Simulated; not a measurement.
Wanted: the native input for a run.

```yaml
Task: relaxation of cell and atoms
Functional: PBEsol
Dispersion: D3(BJ)-ATM
Potentials_or_basis: built-in PAW
Cutoff: "420 eV (not typed: the program's choice for these potentials)"
k_mesh: 9 × 9 × 9
Occupations: fermi-dirac, width 0.05 eV
Spin: no spin polarisation
```

TiOs:

```
Os Ti
1.0
     3.08000    0.00000    0.00000
     0.00000    3.08000    0.00000
     0.00000    0.00000    3.08000
Os Ti
1 1
Direct
  0.00000 0.00000 0.00000
  0.50000 0.50000 0.50000
```

One way to write it, as run:

input.yaml

```yaml
crystal:
  lattice:
    - [3.08, 0.0, 0.0]
    - [0.0, 3.08, 0.0]
    - [0.0, 0.0, 3.08]
  atoms:
    - { symbol: Os, position: [0.0, 0.0, 0.0] }
    - { symbol: Ti, position: [0.5, 0.5, 0.5] }
hamiltonian:
  xc: pbesol
  pseudopotentials: { kind: paw }
  dispersion: d3bjatm
kpoints:
  mp_grid: { grid: [9, 9, 9] }
scf:
  occupations: { method: fermi_dirac, width: 0.05 }
output:
  forces: true
  stress: true
  eigenvalues: true
relax:
  f_tol: 0.01
  max_steps: 40
  cell: { stress_tol: 0.05 }
```

Potentials or basis: built-in PAW.

Launch:

```bash
$ dft run input.yaml --threads 2 --pin off --max-ram 5632MiB --backend cpu --events-out ev --progress --plain --runs-dir out
```

Results of the run:

```yaml
Relaxed_volume: 14.03 Å³/atom
Relaxed_cell: a = 3.039 Å, b = 3.039 Å, c = 3.039 Å, α = 90.00°, β = 90.00°, γ = 90.00°
Space_group_after_relaxing_to_0.05_Å: Pm-3m (No. 221)
Energy_gained_by_relaxing: 19.1 meV/atom
Ionic_steps: 5
Pressure_after_relaxing: 0.0 GPa
Band_gap_on_the_k_mesh: none (metal or under the smearing width)
```

Caveat: the plane-wave basis is chosen anew once the cell has moved, so the energies of steps on either side of that aren't comparable; pairwise dispersion overbinds metals, which lowers pressure and volume; the PAW data sets come from PBE, with cores solved anew for the run's functional, which leaves a small shift of forces and pressure.

It took 5.9 s on 2 threads of Arm Neoverse V1, on a shared host, peak memory 0.31 GiB.
